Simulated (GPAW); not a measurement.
# TePb (Fm-3m) in GPAW: further runs

The runs below take TePb through equation of state, band structure, with OLYP, PW91, RPBE+D4, RPBE+D3.

Everything below comes from runs of GPAW 26.7.0. Logs are shortened: lines on timing, memory, paths and dates and some standing lists are left out, and cuts for length are marked. The log counts tension as positive stress, the text compression.

**What was measured.**

A printed reference work, monograph reports, for a bulk crystal of TePb at 4.2 K: band gap 0.19 eV (direct).

How close the calculation comes is told below.

### Step 1. Starting point

The structure is cubic, space group Fm-3m (No. 225). The conventional cell has a = 6.462 Å, b = 6.462 Å, c = 6.462 Å, α = 90.00°, β = 90.00°, γ = 90.00°. Around Pb (site symmetry m-3m) lie 6 Te at 3.23 Å. Te (site symmetry m-3m) is surrounded by 6 Pb at 3.23 Å.

### Step 2. Equation of state, OLYP

Contents of run.py:

```python
import spglib
from ase import Atoms
from ase.eos import EquationOfState
from ase.io import Trajectory, read
from ase.units import GPa
from gpaw import GPAW, PW, setup_paths

setup_paths.insert(0, '.')

atoms = read('TePb.cif')
cell, positions, numbers = spglib.find_primitive(
    (atoms.cell[:], atoms.get_scaled_positions(), atoms.numbers), symprec=1e-4)
atoms = Atoms(numbers, cell=cell, scaled_positions=positions, pbc=True)

traj = Trajectory('eos.traj', 'w')
volumes, energies = [], []
for x in [0.94, 0.96, 0.98, 1.0, 1.02, 1.04, 1.06]:
    a = atoms.copy()
    a.set_cell(atoms.cell * x**(1 / 3), scale_atoms=True)
    calc = GPAW(mode=PW(600),
                xc='GGA_X_OPTX+GGA_C_LYP',
                kpts={'size': (6, 6, 6), 'gamma': True},
                occupations={'name': 'fermi-dirac', 'width': 0.05},
                nbands=19,
                convergence={'density': 1e-05, 'energy': 1e-05},
                eigensolver='davidson',
                maxiter=150,
                txt=f'eos-{x:.2f}.txt')
    a.calc = calc
    energies.append(a.get_potential_energy(force_consistent=True))
    volumes.append(a.get_volume())
    p = -a.get_stress()[:3].mean() / GPa
    calc.write(f'eos-{x:.2f}.gpw')
    traj.write(a)
    print(f'{x:.2f} {volumes[-1]:10.4f} A^3 {energies[-1]:14.6f} eV {p:9.3f} GPa', flush=True)

v0, e0, B = EquationOfState(volumes, energies, eos='birchmurnaghan').fit()
print(f'V0 = {v0:.4f} A^3, E0 = {e0:.6f} eV, B0 = {B / GPa:.2f} GPa')
```

Contents of TePb.cif:

```cif
data_TePb
_cell_length_a 6.46200000
_cell_length_b 6.46200000
_cell_length_c 6.46200000
_cell_angle_alpha 90.00000000
_cell_angle_beta 90.00000000
_cell_angle_gamma 90.00000000
_space_group_name_H-M_alt 'Fm-3m'
_space_group_name_Hall '-F 4 2 3'
_space_group_IT_number 225
loop_
_space_group_symop_operation_xyz
'x,y,z'
'-x,-y,-z'
'-y,x,z'
'y,-x,-z'
'-x,-y,z'
'x,y,-z'
'y,-x,z'
'-y,x,-z'
'x,-y,-z'
'-x,y,z'
'-y,-x,-z'
'y,x,z'
'-x,y,-z'
'x,-y,z'
'y,x,-z'
'-y,-x,z'
'z,x,y'
'-z,-x,-y'
'z,-y,x'
'-z,y,-x'
'z,-x,-y'
'-z,x,y'
'z,y,-x'
'-z,-y,x'
'-z,x,-y'
'z,-x,y'
'-z,-y,-x'
'z,y,x'
'-z,-x,y'
'z,x,-y'
'-z,y,x'
'z,-y,-x'
'y,z,x'
'-y,-z,-x'
'x,z,-y'
'-x,-z,y'
'-y,z,-x'
'y,-z,x'
'-x,z,y'
'x,-z,-y'
'-y,-z,x'
'y,z,-x'
'-x,-z,-y'
'x,z,y'
'y,-z,-x'
'-y,z,x'
'x,-z,y'
'-x,z,-y'
'x,y+1/2,z+1/2'
'-x,-y+1/2,-z+1/2'
'-y,x+1/2,z+1/2'
[... 62 lines left out ...]
'-z+1/2,-x,-y+1/2'
'z+1/2,-y,x+1/2'
'-z+1/2,y,-x+1/2'
'z+1/2,-x,-y+1/2'
'-z+1/2,x,y+1/2'
'z+1/2,y,-x+1/2'
'-z+1/2,-y,x+1/2'
'-z+1/2,x,-y+1/2'
'z+1/2,-x,y+1/2'
'-z+1/2,-y,-x+1/2'
'z+1/2,y,x+1/2'
'-z+1/2,-x,y+1/2'
'z+1/2,x,-y+1/2'
'-z+1/2,y,x+1/2'
'z+1/2,-y,-x+1/2'
'y+1/2,z,x+1/2'
'-y+1/2,-z,-x+1/2'
'x+1/2,z,-y+1/2'
'-x+1/2,-z,y+1/2'
'-y+1/2,z,-x+1/2'
'y+1/2,-z,x+1/2'
'-x+1/2,z,y+1/2'
'x+1/2,-z,-y+1/2'
'-y+1/2,-z,x+1/2'
'y+1/2,z,-x+1/2'
'-x+1/2,-z,-y+1/2'
'x+1/2,z,y+1/2'
'y+1/2,-z,-x+1/2'
'-y+1/2,z,x+1/2'
'x+1/2,-z,y+1/2'
'-x+1/2,z,-y+1/2'
'x+1/2,y+1/2,z'
'-x+1/2,-y+1/2,-z'
'-y+1/2,x+1/2,z'
'y+1/2,-x+1/2,-z'
'-x+1/2,-y+1/2,z'
'x+1/2,y+1/2,-z'
'y+1/2,-x+1/2,z'
'-y+1/2,x+1/2,-z'
'x+1/2,-y+1/2,-z'
'-x+1/2,y+1/2,z'
'-y+1/2,-x+1/2,-z'
'y+1/2,x+1/2,z'
'-x+1/2,y+1/2,-z'
'x+1/2,-y+1/2,z'
'y+1/2,x+1/2,-z'
'-y+1/2,-x+1/2,z'
'z+1/2,x+1/2,y'
'-z+1/2,-x+1/2,-y'
'z+1/2,-y+1/2,x'
'-z+1/2,y+1/2,-x'
'z+1/2,-x+1/2,-y'
'-z+1/2,x+1/2,y'
'z+1/2,y+1/2,-x'
'-z+1/2,-y+1/2,x'
'-z+1/2,x+1/2,-y'
'z+1/2,-x+1/2,y'
'-z+1/2,-y+1/2,-x'
'z+1/2,y+1/2,x'
'-z+1/2,-x+1/2,y'
'z+1/2,x+1/2,-y'
'-z+1/2,y+1/2,x'
'z+1/2,-y+1/2,-x'
'y+1/2,z+1/2,x'
'-y+1/2,-z+1/2,-x'
'x+1/2,z+1/2,-y'
'-x+1/2,-z+1/2,y'
'-y+1/2,z+1/2,-x'
'y+1/2,-z+1/2,x'
'-x+1/2,z+1/2,y'
'x+1/2,-z+1/2,-y'
'-y+1/2,-z+1/2,x'
'y+1/2,z+1/2,-x'
'-x+1/2,-z+1/2,-y'
'x+1/2,z+1/2,y'
'y+1/2,-z+1/2,-x'
'-y+1/2,z+1/2,x'
'x+1/2,-z+1/2,y'
'-x+1/2,z+1/2,-y'
loop_
_atom_site_label
_atom_site_type_symbol
_atom_site_symmetry_multiplicity
_atom_site_Wyckoff_symbol
_atom_site_fract_x
_atom_site_fract_y
_atom_site_fract_z
_atom_site_occupancy
Pb1 Pb 4 a 0.0000000000 0.0000000000 0.0000000000 1
Te1 Te 4 b 0.5000000000 0.0000000000 0.0000000000 1
```

Potentials or basis: PAW data sets generated in the run's folder for this functional, pw.

Started as:

```sh
$ gpaw-setup -f GGA_X_OPTX+GGA_C_LYP Pb Te
$ OMP_NUM_THREADS=1 python run.py
```

The program printed:

```text
__  _  _
 | _ |_)|_||  |
 |__||  | ||/\| - 26.7.0

Input parameters:
  mode=PW(ecut=600.0),
  convergence={'density': 1e-05, 'energy': 1e-05},
  eigensolver=Davidson(niter=2),
  kpts=MonkhorstPack(size=(6, 6, 6), gamma=True),
  maxiter=150,
  nbands=19,
  occupations=Occupations(name='fermi-dirac', width=0.05),
  xc=XC(name='GGA_X_OPTX+GGA_C_LYP')

Diagonalizing LCAO Hamiltonian
Converting LCAO to pw mode

                 Te

       Pb

Atoms  # Å, Bohr magnetons
|   | symbol |        x |        y |        z |    initial magnetic moments |
|---|--------|----------|----------|----------|-----------------------------|
| 0 |     Pb | 0.000000 | 0.000000 | 0.000000 | ( 0.0000,  0.0000,  0.0000) |
| 1 |     Te | 3.165043 | 3.165043 | 3.165043 | ( 0.0000,  0.0000,  0.0000) |

Unit cell  # Å
| periodic |        x |        y |        z |  lengths |    angles |
|----------|----------|----------|----------|----------|-----------|
|      yes | 0.000000 | 3.165043 | 3.165043 | 4.476046 | 60.000000 |
|      yes | 3.165043 | 0.000000 | 3.165043 | 4.476046 | 60.000000 |
|      yes | 3.165043 | 3.165043 | 0.000000 | 4.476046 | 60.000000 |

Number of symmetries: 48
Symmetry operations  # r_c * U_cc + t_c -> r_c
|    | kind |            matrix            |
|----|------|------------------------------|
|  0 |  σ   |  1, 0, 0,  1, 0,-1,  1,-1, 0 |
|  1 |  C2  |  1, 0, 0,  1,-1, 0,  1, 0,-1 |
|  2 |  E   |  1, 0, 0,  0, 1, 0,  0, 0, 1 |
|  3 |  σ   |  1, 0, 0,  0, 0, 1,  0, 1, 0 |
|  4 |  C4  |  1, 0,-1,  1, 0, 0,  1,-1, 0 |
|  5 |  S6  |  1, 0,-1,  1,-1, 0,  1, 0, 0 |
|  6 |  σ   |  1, 0,-1,  0, 1,-1,  0, 0,-1 |
|  7 |  C3  |  1, 0,-1,  0, 0,-1,  0, 1,-1 |
|  8 |  S6  |  1,-1, 0,  1, 0, 0,  1, 0,-1 |
|  9 |  C4  |  1,-1, 0,  1, 0,-1,  1, 0, 0 |
| 10 |  C3  |  1,-1, 0,  0,-1, 1,  0,-1, 0 |
| 11 |  σ   |  1,-1, 0,  0,-1, 0,  0,-1, 1 |
| 12 |  σ   |  0, 1, 0,  1, 0, 0,  0, 0, 1 |
| 13 |  C4  |  0, 1, 0,  0, 1,-1, -1, 1, 0 |
| 14 |  C3  |  0, 1, 0,  0, 0, 1,  1, 0, 0 |
| 15 |  S6  |  0, 1, 0, -1, 1, 0,  0, 1,-1 |
| 16 |  C2  |  0, 1,-1,  1, 0,-1,  0, 0,-1 |
| 17 |  σ   |  0, 1,-1,  0, 1, 0, -1, 1, 0 |
| 18 |  S4  |  0, 1,-1,  0, 0,-1,  1, 0,-1 |
| 19 |  C4  |  0, 1,-1, -1, 1, 0,  0, 1, 0 |
| 20 |  C3  |  0, 0, 1,  1, 0, 0,  0, 1, 0 |
| 21 |  σ   |  0, 0, 1,  0, 1, 0,  1, 0, 0 |
| 22 |  S6  |  0, 0, 1,  0,-1, 1, -1, 0, 1 |
| 23 |  C4  |  0, 0, 1, -1, 0, 1,  0,-1, 1 |
| 24 |  S4  |  0, 0,-1,  1, 0,-1,  0, 1,-1 |
| 25 |  C3  |  0, 0,-1,  0, 1,-1,  1, 0,-1 |
| 26 |  C2  |  0, 0,-1,  0,-1, 0, -1, 0, 0 |
| 27 |  S6  |  0, 0,-1, -1, 0, 0,  0,-1, 0 |
| 28 |  S4  |  0,-1, 1,  1,-1, 0,  0,-1, 0 |
| 29 |  C4  |  0,-1, 1,  0, 0, 1, -1, 0, 1 |
| 30 |  C2  |  0,-1, 1,  0,-1, 0,  1,-1, 0 |
| 31 |  σ   |  0,-1, 1, -1, 0, 1,  0, 0, 1 |
| 32 |  C3  |  0,-1, 0,  1,-1, 0,  0,-1, 1 |
| 33 |  S6  |  0,-1, 0,  0, 0,-1, -1, 0, 0 |
| 34 |  S4  |  0,-1, 0,  0,-1, 1,  1,-1, 0 |
| 35 |  C2  |  0,-1, 0, -1, 0, 0,  0, 0,-1 |
| 36 |  C2  | -1, 1, 0,  0, 1, 0,  0, 1,-1 |
| 37 |  S6  | -1, 1, 0,  0, 1,-1,  0, 1, 0 |
| 38 |  S4  | -1, 1, 0, -1, 0, 1, -1, 0, 0 |
| 39 |  C3  | -1, 1, 0, -1, 0, 0, -1, 0, 1 |
| 40 |  S6  | -1, 0, 1,  0, 0, 1,  0,-1, 1 |
| 41 |  C2  | -1, 0, 1,  0,-1, 1,  0, 0, 1 |
| 42 |  C3  | -1, 0, 1, -1, 1, 0, -1, 0, 0 |
| 43 |  S4  | -1, 0, 1, -1, 0, 0, -1, 1, 0 |
| 44 |  C2  | -1, 0, 0,  0, 0,-1,  0,-1, 0 |
| 45 |  i   | -1, 0, 0,  0,-1, 0,  0, 0,-1 |
| 46 |  σ   | -1, 0, 0, -1, 1, 0, -1, 0, 1 |
| 47 |  C2  | -1, 0, 0, -1, 0, 1, -1, 1, 0 |

BZ-sampling:
  Number of BZ points: 216
  Number of IBZ points: 16

  Monkhorst-Pack size: [6, 6, 6]
  Monkhorst-Pack shift: [0.08333333333333333, 0.08333333333333333, 0.08333333333333333]

K-points  # in reciprocal-cell coordinates
|     |                                coordinates |     weight |
|-----|--------------------------------------------|------------|
|   0 | (  0.00000000,   0.00000000,   0.00000000) | 0.00462963 |
|   1 | (  0.16666667,   0.16666667,   0.00000000) | 0.02777778 |
|   2 | (  0.16666667,   0.16666667,   0.16666667) | 0.03703704 |
[... 5 lines left out ...]
|   8 | (  0.50000000,   0.33333333,  -0.33333333) | 0.11111111 |
|   9 | (  0.50000000,   0.33333333,  -0.16666667) | 0.05555556 |
| ... |                                            |            |
|  15 | (  0.50000000,   0.50000000,   0.50000000) | 0.01851852 |

Plane wave coefficients: 2138
Cutoff: 600.0 eV

Spin-components: 1 (collinear spins)
Bands:           19
Projectors:      11
Spin-degeneracy: 2
Datatype:        complex128

Parallelization:
  kpt:    1
  domain: 1
  band:   1

Density:
  Valence electrons: 20.0
  Components: 1
  Grid points: [27 27 27]
  Charge: 0.0  # |e|

Potential:
  Grid points: [27 27 27]

species:
  Pb:
    name:    Lead
    Z:       82.0
    valence: 14
    core:    68
    charge:  0.0  # [|e|]
    compensation charges:
      type: gauss
      rc: 0.38  # [Å]
      lmax: 2
    cutoffs:
      filter: 2.36  # [Å]
      core: 2.43  # [Å]
    projectors
    | kind |    occ | energy [eV] | rcut [Å] |
    |------|--------|-------------|----------|
    |   6s |  2.000 |     -11.797 |    1.259 |
    |   6p |  2.000 |      -3.225 |    1.275 |
    |   5d | 10.000 |     -21.429 |    1.217 |
    |    s |        |      15.414 |    1.259 |
    |    p |        |      23.987 |    1.275 |
    |    d |        |       5.782 |    1.217 |

    Using partial waves for Pb as LCAO basis

  Te:
    name:    Tellurium
    Z:       52.0
    valence: 6
    core:    46
    charge:  0.0  # [|e|]
    compensation charges:
      type: gauss
      rc: 0.36  # [Å]
      lmax: 2
    cutoffs:
      filter: 2.09  # [Å]
      core: 3.17  # [Å]
    projectors
    | kind |    occ | energy [eV] | rcut [Å] |
    |------|--------|-------------|----------|
    |   5s |  2.000 |     -14.941 |    1.180 |
    |   5p |  4.000 |      -5.780 |    1.196 |
    |    s |        |      12.270 |    1.180 |
    |    p |        |      21.432 |    1.196 |
    |    d |        |       0.000 |    1.238 |

    Using partial waves for Te as LCAO basis

Reference energy: -752333.336985  # eV

eigensolver:
  Davidson
  Converge bands: occupied
  niter=2

density mixing:
  MSR1-Mixer
  Pratt-step length: 0.05
  Maximum mixing coefficient: 0.75
  Old densities: 10
  SVD Regularization: 0.005
  Good broyden scale: 1.0
  Trust region scale: 1.0
  Backstep threshold: 4.0
  History deletion threshold: 6.0
  Fourier metric: weight=20.0, sigma=0.015

occupation numbers:
  Fermi-Dirac:
    width: 0.0500  # eV

poisson solver:
  ecut: 4800.0  # eV

xc functional:
  name: GGA_X_OPTX+GGA_C_LYP with 2 nearest neighbor stencil

convergence criteria:
- Maximum integral of absolute [dens]ity change: 1e-05 electrons / valence electron
- Maximum [total energy] change in last 3 cyles: 1e-05 eV / valence electron
- Maximum integral of absolute [eigenst]ate change: 4e-08 eV^2 / valence electron
maximum number of iterations: 150

SCF iterations
|iter     | |      energy | eigst |  dens |
|---------|-|-------------|-------|-------|
|iter:   1| |   -6.249643 | -0.07 |       |
|iter:   2| |   -6.237557 | -1.44 | -1.35 |
|iter:   3| |   -6.173434 | -2.02 | -1.39 |
|iter:   4| |   -6.179052 | -3.27 | -1.96 |
|iter:   5| |   -6.180893 | -3.84 | -2.40 |
|iter:   6| |   -6.181032 | -4.67 | -3.15 |
|iter:   7| |   -6.181059c| -5.35 | -3.65 |
|iter:   8| |   -6.181061c| -6.04 | -4.16 |
|iter:   9| |   -6.181061c| -6.89 | -4.69 |
|iter:  10| |   -6.181061c| -7.48c| -5.02c|

Converged in 10 steps
Energy contributions relative to reference atoms: (reference = -752333.336985)

Energy contributions:
  Kinetic:          28.904533
  Coulomb:         -27.656561
  Zero:              0.060810
  External:          0.000000
  Xc:               -7.489835
  Entropy:          -0.000019
  Spinorbit:         0.000000
  ----------------------------
  Free energy:      -6.181071
  Extrapolated:     -6.181061

dipole moment: (-26.587677, -26.587677, -26.587677)  # |e|*Ang

Fermi level: 7.127
Eigenvalues  # (at kpt = [0.000, 0.000, 0.000])
| band index |      eig [eV] | occ [0-2] |
|------------|---------------|-----------|
|          0 |       -10.577 |     2.000 |
|        ... |               |           |
|          2 |       -10.568 |     2.000 |
|          3 |       -10.568 |     2.000 |
|          4 |       -10.568 |     2.000 |
|          5 |        -5.805 |     2.000 |
|          6 |         1.319 |     2.000 |
|          7 |         5.070 |     2.000 |
[... 9 lines left out ...]
|         17 |        14.767 |     0.000 |
|         18 |        14.820 |     0.000 |

Gap: 0.743 eV
Transition (v -> c):
  (s=0, k=15, n=9, [0.50, 0.50, 0.50]) -> (s=0, k=15, n=10, [0.50, 0.50, 0.50])
No difference between direct/indirect transitions

Stress tensor  # eV/Ang^3
|         x |         y |         z |
|-----------|-----------|-----------|
| -0.038713 | -0.000000 |  0.000000 |
| -0.000000 | -0.038713 |  0.000000 |
|  0.000000 |  0.000000 | -0.038713 |

# Writing to eos-0.94.gpw (mode='')
```

Run time: 76 s. Hardware: 1 thread of Intel Xeon 6975P-C (Granite Rapids), shared host; peak memory 0.25 GiB.

Results:

```yaml
Equilibrium_volume: "36.63 Å³/atom (rough: see the caveat)"
Bulk_modulus: 31 GPa (rough)
```

Energy against volume, from the lowest point:
```
volume (Å³/atom)  energy (meV/atom)
          31.706              81.16
          32.380              57.49
          33.055              38.46
          33.730              23.59
          34.404              12.47
          35.079               4.72
          35.753               0.00
```

Caveat: the minimum lies near or beyond the end of the volumes run. Spin-orbit coupling is left out, which matters for the levels of Pb, Te.

[end of part 1 of 2]
